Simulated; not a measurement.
Runs of the program on Al3Cu. It takes space group Pm-3m (No. 221, cubic). The conventional cell has a = 3.924 Å, b = 3.924 Å, c = 3.924 Å, α = 90.00°, β = 90.00°, γ = 90.00°. Cu (site symmetry m-3m) has 12 Al at 2.77 Å as nearest neighbours. Al (site symmetry 4/mmm) is surrounded by 4 Cu at 2.77 Å and 8 Al at 2.77 Å. The cell comes from a database or a generator and needn't be the stable form of this composition.

| task | level | cutoff (eV) | basis error allowed | pressure (GPa) |
| --- | --- | --- | --- | --- |
| band structure | r2SCAN | 179 | 0.002 eV/atom | (a) |
| band structure | PBEsol | 179 | 0.002 eV/atom | -2.5 |
| band structure | LDA | 179 | 0.002 eV/atom | -5.2 |
| single point | PBEsol | 196 | 0.001 eV/atom | -2.5 |

Alike in all rows: potentials or basis all-electron LAPW, scalar-relativistic; no spin polarisation; cell as given; k mesh 7 × 7 × 7; smearing fermi-dirac 0.05 eV.

Task: Fill in the values left out.

Result: (a) -2.8.

Not every run made on this cell is shown here.

Cost: 4 timed runs behind this (inputs of 4 atoms) needed 4.2 to 5.5 s of wall time each, on 2 threads of Arm Neoverse V2 or Intel Xeon Platinum 8559C (Emerald Rapids). The hosts were shared with other jobs. The program was a development build.
